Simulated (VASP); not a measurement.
# HgS (F-43m) in VASP: further runs

HgS is run at these levels: PBEsol; tasks: single point, relaxation of cell and atoms.

All numbers are computed with VASP 6.6.1; they aren't measurements. Logs are shortened: lines on timing, memory, paths and dates and some standing lists are left out, and cuts for length are marked.

## 1. The cell of the first run

It takes space group F-43m (No. 216, cubic). Conventional cell: a = 5.877 Å, b = 5.877 Å, c = 5.877 Å, α = 90.00°, β = 90.00°, γ = 90.00°. Hg (site symmetry -43m) has 4 S at 2.54 Å within 3.4 Å. Within 3.4 Å of S (site symmetry -43m) lie 4 Hg at 2.54 Å.

## 2. Single point, PBEsol

File INCAR:

```
SYSTEM = HgS
ALGO = Normal
EDIFF = 1E-6
ENCUT = 500
GGA = PS
GGA_COMPAT = .FALSE.
ISIF = 2
ISMEAR = 0
LASPH = .TRUE.
LCHARG = .TRUE.
LELF = .TRUE.
LREAL = .FALSE.
LVHAR = .TRUE.
LWAVE = .FALSE.
NBANDS = 16
NELM = 120
PREC = Accurate
SIGMA = 0.1
```

File KPOINTS:

```
k-points
0
G
  10 10 10
  0 0 0
```

File POSCAR:

```
HgS
1.0
    0.0000000000      2.9382512265      2.9382512265
    2.9382512265      0.0000000000      2.9382512265
    2.9382512265      2.9382512265      0.0000000000
Hg S
1 1
Direct
    0.0000000000      0.0000000000      0.0000000000
    0.2500000000      0.2500000000      0.2500000000
```

Potentials or basis: VASP PAW PBE potentials, release 64 (Hg, S).

Run with:

```sh
> cat potpaw_PBE.64/Hg/POTCAR potpaw_PBE.64/S/POTCAR > POTCAR
> mpirun -np 1 vasp_std > vasp.out
```

OUTCAR:

```text
SYSTEM = HgS
   EDIFF = 1E-6
   ENCUT = 500
   GGA = PS
   ISIF = 2
   ISMEAR = 0
   LASPH = .TRUE.
   LREAL = .FALSE.
   NELM = 120
   PREC = Accurate

 ion  position               nearest neighbor table
   1  0.000  0.000  0.000-   2 2.54   2 2.54   2 2.54   2 2.54
   2  0.250  0.250  0.250-   1 2.54   1 2.54   1 2.54   1 2.54

  LATTYP: Found a face centered cubic cell.
 ALAT       =     5.8765024530

  Lattice vectors:

 A1 = (   0.0000000000,   2.9382512265,   2.9382512265)
 A2 = (   2.9382512265,   0.0000000000,   2.9382512265)
 A3 = (   2.9382512265,   2.9382512265,   0.0000000000)

Analysis of symmetry for initial positions (statically):
=====================================================================
 Subroutine PRICEL returns:
 Original cell was already a primitive cell.

 Routine SETGRP: Setting up the symmetry group for a
 face centered cubic supercell.

 Subroutine GETGRP returns: Found 24 space group operations
 (whereof 24 operations were pure point group operations)
 out of a pool of 48 trial point group operations.

The static configuration has the point symmetry T_d .

Analysis of symmetry for dynamics (positions and initial velocities):
=====================================================================
 Subroutine PRICEL returns:
 Original cell was already a primitive cell.

 Routine SETGRP: Setting up the symmetry group for a
 face centered cubic supercell.

 Subroutine GETGRP returns: Found 24 space group operations
 (whereof 24 operations were pure point group operations)
 out of a pool of 48 trial point group operations.

The dynamic configuration has the point symmetry T_d .

 Subroutine INISYM returns: Found 24 space group operations
 (whereof 24 operations are pure point group operations),
 and found     1 'primitive' translations

----------------------------------------------------------------------------------------

                                     Primitive cell

  volume of cell :      50.7337

  direct lattice vectors                    reciprocal lattice vectors
     0.000000000  2.938251226  2.938251226    -0.170169247  0.170169247  0.170169247
     2.938251226  0.000000000  2.938251226     0.170169247 -0.170169247  0.170169247
     2.938251226  2.938251226  0.000000000     0.170169247  0.170169247 -0.170169247

  length of vectors
     4.155314734  4.155314734  4.155314734     0.294741782  0.294741782  0.294741782

  position of ions in fractional coordinates (direct lattice)
     0.000000000  0.000000000  0.000000000
     0.250000000  0.250000000  0.250000000

  ion indices of the primitive-cell ions
   primitive index   ion index
                 1           1
                 2           2

----------------------------------------------------------------------------------------

 KPOINTS: k-points

Automatic generation of k-mesh.
 Grid dimensions read from file:
 generate k-points for:   10   10   10

 Generating k-lattice:

  Cartesian coordinates                     Fractional coordinates (reciprocal lattice)
    -0.017016925  0.017016925  0.017016925     0.100000000  0.000000000  0.000000000
     0.017016925 -0.017016925  0.017016925     0.000000000  0.100000000  0.000000000
     0.017016925  0.017016925 -0.017016925     0.000000000  0.000000000  0.100000000

  Length of vectors
     0.029474178  0.029474178  0.029474178

  Shift w.r.t. Gamma in fractional coordinates (k-lattice)
     0.000000000  0.000000000  0.000000000

 Subroutine IBZKPT returns following result:
 ===========================================

 Found     47 irreducible k-points:

 Following reciprocal coordinates:
            Coordinates               Weight
  0.000000  0.000000  0.000000      1.000000
  0.100000  0.000000  0.000000      8.000000
  0.200000  0.000000  0.000000      8.000000
  0.300000  0.000000  0.000000      8.000000
  0.400000  0.000000  0.000000      8.000000
  0.500000  0.000000  0.000000      4.000000
[... 16 lines left out ...]
  0.300000  0.300000  0.000000      6.000000
  0.400000  0.300000  0.000000     24.000000
 [... further k-points ...]
   k-points           NKPTS =     47   k-points in BZ     NKDIM =     47   number of bands    NBANDS=     16
   number of dos      NEDOS =    301   number of ions     NIONS =      2
   total plane-waves  NPLWV =  27000
   dimension x,y,z NGX =    30 NGY =   30 NGZ =   30
   dimension x,y,z NGXF=    60 NGYF=   60 NGZF=   60
   ions per type =               1   1
   NGX,Y,Z   is equivalent  to a cutoff of  12.00, 12.00, 12.00 a.u.
   NGXF,Y,Z  is equivalent  to a cutoff of  24.00, 24.00, 24.00 a.u.
 SYSTEM =  HgS
   PREC   = accura    normal or accurate (medium, high low for compatibility)
   ISTART =      0    job   : 0-new  1-cont  2-samecut
   ICHARG =      2    charge: 1-file 2-atom 10-const
   ISPIN  =      1    spin polarized calculation?
   LNONCOLLINEAR =      F non collinear calculations
   LSORBIT =      F    spin-orbit coupling
   LASPH  =      T    aspherical Exc in radial PAW
   ENCUT  =  500.0 eV  36.75 Ry    6.06 a.u.   7.58  7.58  7.58*2*pi/ulx,y,z
   NELM   =    120;   NELMIN=  2; NELMDL= -5     # of ELM steps
   EDIFF  = 0.1E-05   stopping-criterion for ELM
   LREAL  =      F    real-space projection
   EDIFFG = 0.1E-04   stopping-criterion for IOM
   NSW    =      0    number of steps for IOM
   IBRION =     -1    ionic relax: 0-MD 1-quasi-New 2-CG
   NFREE  =      0    steps in history (QN), initial steepest desc. (CG)
   ISIF   =      2    stress and relaxation
   ISYM   =      2    0-nonsym 1-usesym 2-fastsym
   POTIM  = 0.5000    time-step for ionic-motion
   TEBEG  =    0.0;   TEEND  =   0.0 temperature during run
   PSTRESS=    0.0 pullay stress
   NELECT =      18.0000    total number of electrons
   NUPDOWN=      -1.0000    fix difference up-down
   EMIN   =  10.00;   EMAX   =-10.00  energy-range for DOS
   EFERMI =   0.00;   METHOD = LEGACY
   ISMEAR =     0;   SIGMA  =   0.10  broadening in eV -4-tet -1-fermi 0-gaus
   EFERMI_NEDOS =   21; number of points for ismear=-14 and -15
   IALGO  =     38    algorithm
   IMIX   =      4    mixing-type and parameters
     AMIX     =   0.40;   BMIX     =  1.00
     AMIX_MAG =   1.60;   BMIX_MAG =  1.00
  volume/ion in A,a.u.               =      25.37       171.18
  Fermi-wavevector in a.u.,A,eV,Ry     =   1.158955  2.190108 18.275042  1.343178
  Thomas-Fermi vector in A             =   2.295553
   LORBIT       =      0    0 simple, 1 ext, 2 COOP (PROOUT), +10 PAW based schemes
   GGA     = PS    functional components
   LHFCALC =     F    Hartree Fock is set to
   AEXX    =    0.0000 exact exchange contribution
   IVDW    =     0    specifies the selected vdW correction
   LEPSILON=     F    determine dielectric tensor
   LRPA    =     F    only Hartree local field effects (RPA)
 non-spin polarized calculation
 Gauss-broadening in eV      SIGMA  =   0.10
  energy-cutoff  :      500.00
  volume of cell :       50.73
 maximum number of plane-waves:      1308
   NGX = 15   NGY = 15   NGZ = 15

 number of electron      17.9999999 magnetization

 Free energy of the ion-electron system (eV)
  ---------------------------------------------------
  ext. energy  EPLUGINS =         0.00000000
  ---------------------------------------------------
  free energy    TOTEN  =        -5.27787240 eV

  energy without entropy =       -5.27763458  energy(sigma->0) =       -5.27775349

 E-fermi :   1.9501     XC(G=0):  -9.4560

 val. band max:        1.8987013538   @ k =   0.0000   0.0000   0.0000
 cond. band min:       2.4673735796   @ k =   0.1000   0.0000   0.0000
 fundamental gap:      0.5686722259
 Fermi energy:         1.9500574576

 k-point     1 :       0.0000    0.0000    0.0000
  band No.  band energies     occupation
      1     -11.3063      2.00000
      2      -5.1494      2.00000
      3      -5.1494      2.00000
      4      -5.1494      2.00000
      5      -4.2537      2.00000
      6      -4.2537      2.00000
[... 8 lines left out ...]
     15      13.4344      0.00000
     16      13.4344      0.00000

 k-point     2 :       0.1000    0.0000    0.0000
  band No.  band energies     occupation
      1     -11.2571      2.00000
      2      -5.1354      2.00000
      3      -5.1255      2.00000
      4      -5.1255      2.00000
      5      -4.2559      2.00000
      6      -4.2559      2.00000
[... 8 lines left out ...]
     15      12.9340      0.00000
     16      12.9340      0.00000

 k-point     3 :       0.2000    0.0000    0.0000
  band No.  band energies     occupation
      1     -11.1257      2.00000
      2      -5.0660      2.00000
      3      -5.0660      2.00000
      4      -5.0626      2.00000
      5      -4.2547      2.00000
      6      -4.2547      2.00000
[... 8 lines left out ...]
     15      12.4863      0.00000
     16      12.6179      0.00000

 k-point     4 :       0.3000    0.0000    0.0000
  band No.  band energies     occupation
      1     -10.9584      2.00000
      2      -5.0019      2.00000
      3      -5.0019      2.00000
      4      -4.8557      2.00000
      5      -4.2359      2.00000
      6      -4.2359      2.00000
[... 8 lines left out ...]
     15      12.6298      0.00000
     16      12.6298      0.00000
[... 324 lines left out ...]
 k-point    22 :      -0.2000    0.2000    0.0000
  band No.  band energies     occupation
      1     -10.9009      2.00000
      2      -4.9619      2.00000
      3      -4.9580      2.00000
      4      -4.8341      2.00000
      5      -4.2929      2.00000
      6      -4.1748      2.00000
[... 8 lines left out ...]
     15      13.5589      0.00000
     16      14.6330      0.00000

 k-point    23 :       0.3000    0.3000    0.0000
  band No.  band energies     occupation
      1     -10.8418      2.00000
      2      -5.1088      2.00000
      3      -4.7877      2.00000
      4      -4.7877      2.00000
      5      -4.3125      2.00000
      6      -4.1523      2.00000
[... 8 lines left out ...]
     15      13.4562      0.00000
     16      16.1922      0.00000

 k-point    24 :       0.4000    0.3000    0.0000
  band No.  band energies     occupation
      1     -10.7316      2.00000
      2      -5.0378      2.00000
      3      -4.7077      2.00000
      4      -4.6887      2.00000
      5      -4.2066      2.00000
      6      -4.1354      2.00000
[... 8 lines left out ...]
     15      13.6572      0.00000
     16      16.0538      0.00000

 [... further k-points ...]

------------------------ aborting loop because EDIFF is reached ----------------------------------------

  FORCE on cell =-STRESS in cart. coord.  units (eV):
  Direction    XX          YY          ZZ          XY          YZ          ZX
  --------------------------------------------------------------------------------------
  -------------------------------------------------------------------------------------
  Total        0.1093633      0.1093633      0.1093633     -0.0000000      0.0000000     -0.0000000
  in kB        3.4537058      3.4537058      3.4537058     -0.0000000      0.0000000     -0.0000000
  external PRESSURE =       3.4537058 kB  Pullay stress =       0.0000000 kB

 VOLUME and BASIS-vectors are now :
 -----------------------------------------------------------------------------
  energy-cutoff  :      500.00
  volume of cell :       50.73
      direct lattice vectors                 reciprocal lattice vectors
     0.000000000  2.938251226  2.938251226    -0.170169247  0.170169247  0.170169247
     2.938251226  0.000000000  2.938251226     0.170169247 -0.170169247  0.170169247
     2.938251226  2.938251226  0.000000000     0.170169247  0.170169247 -0.170169247

 POSITION                                       TOTAL-FORCE (eV/Angst)
 -----------------------------------------------------------------------------------
      0.00000      0.00000      0.00000        -0.000000     -0.000000     -0.000000
      1.46913      1.46913      1.46913         0.000000      0.000000      0.000000
 -----------------------------------------------------------------------------------
    total drift:                                0.000000      0.000000      0.000000

  FREE ENERGIE OF THE ION-ELECTRON SYSTEM (eV)
  ---------------------------------------------------
  free  energy   TOTEN  =        -5.2778723971 eV

  energy  without entropy=       -5.2776345846  energy(sigma->0) =       -5.27775349
```

Run time: 25 s. Hardware: 1 thread of AMD EPYC 7R13 (Zen 3), shared host; peak memory 0.16 GiB.

What came out:

* Free energy: -5.2779 eV
* Pressure: 0.3 GPa
* Band gap on the k mesh: zero (filled and empty bands touch)

Caveat: semilocal functionals underestimate gaps, so a narrow gap can read as zero; the PAW data sets were made with another functional, which shifts forces and pressure a little; spin-orbit coupling is left out, which moves the levels of the heavy elements.

## 3. Relaxation of cell and atoms, PBEsol

This run uses another cell than the first one, of 25.05 Å³/atom.

File INCAR:

```
SYSTEM = HgS
ALGO = Normal
EDIFF = 1E-7
EDIFFG = -0.005
ENCUT = 500
GGA = PS
GGA_COMPAT = .FALSE.
IBRION = 2
ISIF = 3
ISMEAR = 0
LASPH = .TRUE.
LCHARG = .FALSE.
LREAL = .FALSE.
LWAVE = .FALSE.
NELM = 120
NELMIN = 4
NSW = 80
PREC = Accurate
SIGMA = 0.1
```

KPOINTS is that of step 2.

File POSCAR:

```
HgS
1.0
    0.0000000000      2.9258500000      2.9258500000
    2.9258500000      0.0000000000      2.9258500000
    2.9258500000      2.9258500000      0.0000000000
Hg S
1 1
Direct
    0.0000000000      0.0000000000      0.0000000000
    0.2500000000      0.2500000000      0.2500000000
```

Potentials or basis: VASP PAW PBE potentials, release 64 (Hg, S).

Run with:

```sh
> cat potpaw_PBE.64/Hg/POTCAR potpaw_PBE.64/S/POTCAR > POTCAR
> mpirun -np 1 vasp_std > vasp.out
```

Run time: 47 s. Hardware: 1 thread of AMD EPYC 7R13 (Zen 3), shared host; peak memory 0.16 GiB.

Results (log left out):

* Free energy: -5.2779 eV
* Relaxed volume: 25.51 Å³/atom
* Relaxed cell: a = 4.163 Å, b = 4.163 Å, c = 4.163 Å, α = 60.00°, β = 60.00°, γ = 60.00°
* Space group after relaxing (to 0.1 Å): F-43m (No. 216)
* Energy gained by relaxing: 1.7 meV/atom
* Ionic steps: 3
* Pressure after relaxing: 0.0 GPa
* Band gap on the k mesh: zero (filled and empty bands touch)

The path:
```
step  energy change (eV)  largest force (eV/Å)  pressure (GPa)  volume (Å³)
   1              0.0000                0.0000            1.15        50.09
   2             -0.0028                0.0000           -0.44        51.41
   3             -0.0033                0.0000            0.00        51.03
```

Final structure:
```
Hg S
1.0
     0.00000    2.94389    2.94389
     2.94389    0.00000    2.94389
     2.94389    2.94389    0.00000
Hg S
1 1
Cartesian
  0.0000 0.0000 0.0000
  1.4719 1.4719 1.4719
```

Levels at points of the mesh, in eV from the Fermi level:
```csv
k point,band 5,band 6,band 7,band 8,band 9,band 10,band 11,band 12,band 13
"(0.00, 0.00, 0.00)",-6.18,-6.18,-0.63,-0.05,-0.05,-0.05,5.91,5.91,5.91
"(0.50, 0.00, 0.00)",-6.11,-5.79,-5.52,-1.01,-1.01,1.45,6.63,6.63,6.72
"(0.50, 0.50, 0.00)",-6.03,-5.77,-4.89,-2.34,-2.34,3.08,3.26,8.31,10.03
```

Caveat: semilocal functionals underestimate gaps, so a narrow gap can read as zero; the PAW data sets were made with another functional, which shifts forces and pressure a little; spin-orbit coupling is left out, which moves the levels of the heavy elements. Zero-point motion and thermal expansion aren't in these numbers.
